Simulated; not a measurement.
## O-17 NMR of the central transition in LiZnSO₄F

Cell: a computed structure from the Materials Project (it need not be an observed phase), taken as it stands.

```cif
data_LiZnSO4F
_symmetry_space_group_name_H-M 'Pnma'
_symmetry_Int_Tables_number 62
_cell_length_a 7.5648
_cell_length_b 6.3750
_cell_length_c 7.5792
_cell_angle_alpha 90.000
_cell_angle_beta 90.000
_cell_angle_gamma 90.000
loop_
_atom_site_label
_atom_site_type_symbol
_atom_site_symmetry_multiplicity
_atom_site_Wyckoff_symbol
_atom_site_fract_x
_atom_site_fract_y
_atom_site_fract_z
Li Li 4 a 0.0000 0.0000 0.0000
Zn Zn 4 c 0.1419 0.2500 0.2945
S S 4 c 0.3683 0.2500 0.8585
O13 O 8 d 0.1318 0.5631 0.2387
O21 O 4 c 0.2067 0.2500 0.9704
O25 O 4 c 0.0304 0.2500 0.5341
F F 4 c 0.4005 0.2500 0.3638
```

One atom of each set is listed.

Computed with an electronic-structure code: DFT, r2SCAN, plane waves and PAW, scalar-relativistic, 500 eV cutoff, Γ-centred 3×3×3 k-points, Fermi–Dirac smearing 0.02 eV.

O-17 has I = 5/2 and Q = -25.58 mb (Pyykkö 2018); at 18.8 T its Larmor frequency is ν₀ = 108.6 MHz. Only the quadrupole interaction is simulated: positions count from each site's isotropic chemical shift, and J coupling is left out, as are shift anisotropy and dipolar coupling, which fast spinning averages.

**Question.** Give C_Q, η, the quadrupolar product P_Q = |C_Q|(1 + η²/3)^½, the second-order isotropic shift and the breadth of the pattern (fast magic-angle spinning) for each O site.

**Answer.** 

| site | first shell | C_Q (MHz) | η | P_Q (MHz) | δ_QIS (ppm) | breadth (kHz) |
| --- | --- | --- | --- | --- | --- | --- |
| O13 | 1 S at 1.50 Å, 1 Zn at 2.04 Å, 1 Li at 2.10 Å | -9.27 | 0.29 | 9.39 | -44.9 | 11.2 |
| O21 | 1 S at 1.49 Å, 2 Li at 2.24 Å, 1 Zn at 2.50 Å | -8.89 | 0.04 | 8.89 | -40.2 | 9.47 |
| O25 | 1 S at 1.47 Å, 1 Zn at 2.00 Å, angle 148° | -9.33 | 0.06 | 9.34 | -44.4 | 10.5 |

δ_QIS = −(ν_Q²/30ν₀²)[I(I+1) − 3/4](1 + η²/3) × 10⁶ ppm with ν_Q = 3|C_Q|/[2I(2I−1)]; it falls as 1/B₀² in ppm, and the breadth as 1/B₀ in kHz.

At O13 and O21 V_zz points along its shortest bond, to S (within 5°) in each case. At O25 V_zz points along the shorter of its two bonds, to S (within 5°).

At this cell the r2SCAN pressure is -5 GPa, so with r2SCAN the cell would shrink if it were relaxed. The entry's cell may itself be off. The largest force is 0.5 eV/Å, so the atoms aren't at the calculated equilibrium and relaxing them would move these values.

The run behind this (32 atoms in its input) took 99 s (wall time) on one thread of Arm Neoverse V2. The command was `dft run input.yaml --threads 1 --pin off --max-ram 2560MiB --backend cpu --events-out ev --progress --plain --runs-dir out`. The host was shared, and the program was a development build.
